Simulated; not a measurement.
Write the native input for the program that does the following.

| Quantity | Value |
| --- | --- |
| Task | single point |
| Functional | PBE |
| Potentials or basis | built-in PAW |
| Cutoff | 420 eV (not typed: the program's choice for these potentials) |
| k mesh | 11 × 11 × 6 |
| Occupations | fermi-dirac, width 0.05 eV |
| Spin | collinear spin, ferromagnetic start |
| Starting moments | [6.0, 6.0] μB |
| Fixed moment | 12 μB |

Crystal: Cr.

```
CELL_PARAMETERS angstrom
1.14705 -2.46703 0.00000
1.14705 2.46703 0.00000
0.00000 0.00000 4.06431
ATOMIC_POSITIONS crystal
Cr 0.87053 0.12947 0.75000
Cr 0.12947 0.87053 0.25000
```

This isn't the form of Cr at room conditions, which is bcc.

These files were run (other wordings do the same):

input.yaml

```yaml
crystal:
  lattice:
    - [1.147050505, -2.46702512, 0.0]
    - [1.147050505, 2.46702512, 0.0]
    - [0.0, 0.0, 4.06431074]
  atoms:
    - { symbol: Cr, position: [0.87053258, 0.12946742, 0.75], spin: 6.0 }
    - { symbol: Cr, position: [0.12946742, 0.87053258, 0.25], spin: 6.0 }
hamiltonian:
  xc: pbe
  pseudopotentials: { kind: paw }
magnetization:
  spin_polarized: true
  initial_magnetization: 12.0
  spin_locking: { lock_magnetization: hard }
kpoints:
  mp_grid: { grid: [11, 11, 6] }
scf:
  occupations: { method: fermi_dirac, width: 0.05 }
  lower_state_search: "off"
output:
  forces: true
  stress: true
  eigenvalues: true
```

Potentials or basis: built-in PAW.

Command:

```bash
$ dft run input.yaml --threads 2 --pin off --max-ram 5632MiB --backend cpu --events-out ev --progress --plain --runs-dir out
```

Results of the run:

```yaml
Pressure: 212.0 GPa
Largest_force: 1.074 eV/Å
Net_moment: 12.00 μB per cell
Absolute_moment: 12.00 μB per cell
Site_moments: Cr +4.35 μB
```

Caveat: the pressure on the cell as given is tens of GPa; the total moment is fixed, so each spin has its own Fermi level; forces of over 1 eV/Å show positions far from the minimum, so gaps and moduli don't describe the material at rest; the thresholds are loose for stress.

Run time: 6.3 s on 2 threads of Arm Neoverse V1, with other jobs on the host, peak memory 0.38 GiB.
